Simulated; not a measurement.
## InRh under changes of volume

One of the cells (16.323 Å³/atom); the others are scaled copies at fixed shape and fractional positions:

```
In Rh
1.0
     3.19600    0.00000    0.00000
     0.00000    3.19600    0.00000
     0.00000    0.00000    3.19600
In Rh
1 1
Cartesian
  1.5980 1.5980 1.5980
  0.0000 0.0000 0.0000
```

```yaml
Program: an electronic-structure code
Functional: r2SCAN
Potentials_or_basis: all-electron LAPW, scalar-relativistic
Cutoff: 263 eV (chosen from the basis error)
Basis_error_allowed: 0.001 eV/atom
k_mesh: 8 × 8 × 8
Occupations: fermi-dirac, width 0.05 eV
Spin: no spin polarisation
```

```csv
volume (Å³/atom),energy over the lowest point (meV/atom),pressure (GPa)
15.343,45.06,14.2
15.670,21.19,9.4
15.996,6.53,5.2
16.323,0.00,1.4
16.649,0.72,-2.0
16.976,7.85,-4.9
17.302,?,?
```

Q: What does the run at 17.302 Å³/atom give?

A: Energy over the lowest point 20.66 meV/atom; pressure -7.5 GPa.

Worked out: A Birch-Murnaghan fit of order 3 (a polynomial in V^(-2/3)) to the other rows has its minimum at 16.45 Å³/atom with B0 = V·E''(V) = 170 GPa and B' = 5.0. It gives 20.66 meV/atom at 17.302 Å³/atom, against the run's 20.66, and -dE/dV = -7.6 GPa, against -7.5.

Energies are extrapolated to zero smearing.

Timing: 7 timed runs behind this (r2SCAN single point; inputs of 2 atoms) needed 15 to 21 s of wall time each (median 18 s), on one thread of Intel Xeon at 2.7 GHz. Launch command: `dft run input.yaml --threads 1 --pin off --max-ram 3072MiB --backend cpu --events-out ev --progress --plain --runs-dir out`. The hosts were shared, and the program was a development build.
